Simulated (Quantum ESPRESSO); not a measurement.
BiClO under changes of volume

One of the cells (18.491 Å³/atom); the others are scaled copies at fixed shape and fractional positions:

```
CELL_PARAMETERS angstrom
3.88551 0.00000 0.00000
0.00000 3.88551 0.00000
0.00000 0.00000 7.34890
ATOMIC_POSITIONS crystal
Bi 0.00000 0.50000 0.67096
Bi 0.50000 0.00000 0.32904
Cl 0.50000 0.00000 0.85280
Cl 0.00000 0.50000 0.14720
O 0.50000 0.50000 0.50000
O 0.00000 0.00000 0.50000
```

```yaml
Program: Quantum ESPRESSO 7.5
Functional: LDA
Potentials_or_basis: PseudoDojo 0.4.1 SR LDA standard
Cutoff: 1143 eV
Density_cutoff: 4572 eV
k_mesh: 6 × 6 × 3
Occupations: fermi-dirac, width 0.05 eV
Spin: no spin polarisation
```

| volume (Å³/atom) | energy over the lowest point (meV/atom) | pressure (GPa) | gap on the mesh (eV) |
| --- | --- | --- | --- |
| 17.382 | ? | ? | ? |
| 17.752 | 0.95 | 1.6 | 2.71 |
| 18.121 | 0.00 | -0.7 | 2.69 |
| 18.491 | 4.05 | -2.8 | 2.67 |
| 18.861 | 12.55 | -4.6 | 2.64 |
| 19.231 | 25.04 | -6.2 | 2.61 |
| 19.601 | 41.09 | -7.7 | 2.58 |

What does the run at 17.382 Å³/atom give?

Energy over the lowest point 7.49 meV/atom; pressure 4.1 GPa; gap on the mesh 2.73 eV.

Worked out: A Birch-Murnaghan fit of order 3 (a polynomial in V^(-2/3)) to the other rows has its minimum at 18.00 Å³/atom with B0 = V·E''(V) = 109 GPa and B' = 4.5 at fixed shape and positions, which overstates the stiffness. It gives 7.49 meV/atom at 17.382 Å³/atom, against the run's 7.49, and -dE/dV = 4.1 GPa, against 4.1. A straight line through the other rows of the gap, of slope -1.32 eV per unit of ln V, extrapolates to 2.74 eV, against the run's 2.73.

Energies are extrapolated to zero smearing.

Caveats: spin-orbit coupling is left out, which as a rule narrows the gap of such compounds by several tenths of an eV; an odd mesh through Γ misses points on the zone boundary, where band edges often lie.

Time and hardware: 7 timed runs behind this (LDA single point; inputs of 6 atoms) took 79 s to 1.7 min of wall time each (median 91 s), on 2 MPI ranks of AMD EPYC 7R43 (Zen 3). Launch command: `OMP_NUM_THREADS=1 mpirun -n 2 pw.x -nk 2 -in pw.in > pw.out`. The hosts were shared, so the times are rough.
